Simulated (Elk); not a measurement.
The system is NaCl.

```
CELL_PARAMETERS angstrom
0.00000 2.79406 2.79406
2.79406 0.00000 2.79406
2.79406 2.79406 0.00000
ATOMIC_POSITIONS crystal
Cl 0.50000 0.50000 0.50000
Na 0.00000 0.00000 0.00000
```

The cell is a database's computed one.

Base run:

| Quantity | Value |
| --- | --- |
| Program | Elk 11.2.3 (patched build) |
| Functional | PBEsol |
| Potentials or basis | APW+lo |
| rgkmax | 8 |
| k mesh | 8 × 8 × 8 |
| Occupations | fermi-dirac, width 0.05 eV |
| Spin | no spin polarisation |

Its results: band gap on the k mesh 5.05 eV, direct.

Task: The run is repeated on the same cell with these changes: functional from PBEsol to TB-mBJ. What comes out?

Result: Band gap on the k mesh 8.40 eV, direct.

Caveats: this is a model potential without an energy functional, so only levels have meaning (some runs).

Wall-clock times with 2 atoms in the input: PBEsol band structure, 14 s; TB-mBJ band structure, 58 s. They ran on 2 threads of Arm Neoverse V1. The times give a sense of scale, and aren't a controlled comparison. The hosts were shared with other jobs, which can slow a run.
